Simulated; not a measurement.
Crystal: FeO2.

```
Fe O
1.0
     1.49585    0.86363    4.92114
    -1.49585    0.86363    4.92114
     0.00000   -1.72726    4.92114
Fe O
1 2
Direct
  0.50000 0.50000 0.50000
  0.23208 0.23208 0.23208
  0.76792 0.76792 0.76792
```

The cell comes from a database or a generator and needn't be the stable form of this composition.

Base run:

```yaml
Program: an electronic-structure code
Functional: PBEsol
Potentials_or_basis: built-in PAW
Cutoff: "420 eV (not typed: the program's choice for these potentials)"
k_mesh: 10 × 10 × 10
Occupations: fermi-dirac, width 0.05 eV
Spin: collinear spin, ferromagnetic start
Starting_moments: "[3.0, 0.0, 0.0] μB"
Hubbard_terms: Fe d U = 8 eV
```

Its results: band gap on the k mesh none (metal or under the smearing width); pressure 0.3 GPa; net moment 4.00 μB per cell; site moments Fe +3.80; O -0.10 μB; largest force 0.028 eV/Å.

Q: The run is repeated on the same cell with these changes: hubbard terms from Fe d U = 8 eV to Fe d U = 4 eV. What comes out?

A: Band gap on the k mesh none (metal or under the smearing width); pressure -5.9 GPa; net moment 4.00 μB per cell; site moments Fe +3.54; O +0.04 μB; largest force 0.419 eV/Å.

Caveats: the magnetic or orbital state may not be the lowest; a cell with one magnetic atom can't hold antiferromagnetic order, which such compounds often take; the PAW data sets come from PBE, with cores solved anew for the run's functional, which leaves a small shift of forces and pressure.

Run times: of two timed runs behind this (inputs of 3 atoms), the shorter took 18 s of wall time and the longer 2.4 min, on 2 threads of Arm Neoverse V2. Launch command: `dft run input.yaml --threads 2 --pin off --max-ram 5632MiB --backend cpu --events-out ev --progress --plain --runs-dir out`. The hosts were shared with other jobs. The program was a development build.
